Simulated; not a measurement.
PIr2:

```
Ir P
1.0
     0.00000    2.76750    2.76750
     2.76750    0.00000    2.76750
     2.76750    2.76750    0.00000
Ir P
2 1
Direct
  0.75000 0.75000 0.75000
  0.25000 0.25000 0.25000
  0.00000 0.00000 0.00000
```

Base run:

```yaml
Program: an electronic-structure code
Functional: BLYP
Potentials_or_basis: built-in PAW
Cutoff: "420 eV (not typed: the program's choice for these potentials)"
k_mesh: 8 × 8 × 8
Occupations: fermi-dirac, width 0.05 eV
Spin: no spin polarisation
```

Its results: band gap on the k mesh none (metal or under the smearing width); pressure 22.0 GPa.

**Question.** The run is repeated on the same cell with these changes: functional from BLYP to RPBE. What comes out?

**Answer.** Band gap on the k mesh none (metal or under the smearing width); pressure 11.7 GPa.

Caveats: spin-orbit coupling is left out, which moves the levels of the heavy elements; the PAW data sets come from PBE, with cores solved anew for the run's functional, which leaves a small shift of forces and pressure; so large a pressure means that the cell lies far from this level's equilibrium, or that cutoff or potentials fall short (some runs).

Wall-clock times with 3 atoms in the input: RPBE band structure, 2.7 s; BLYP band structure, 2.9 s. They ran on 2 threads of Arm Neoverse V1. The times give a sense of scale, and aren't a controlled comparison. The hosts were shared, so the times are rough. The program was a development build.
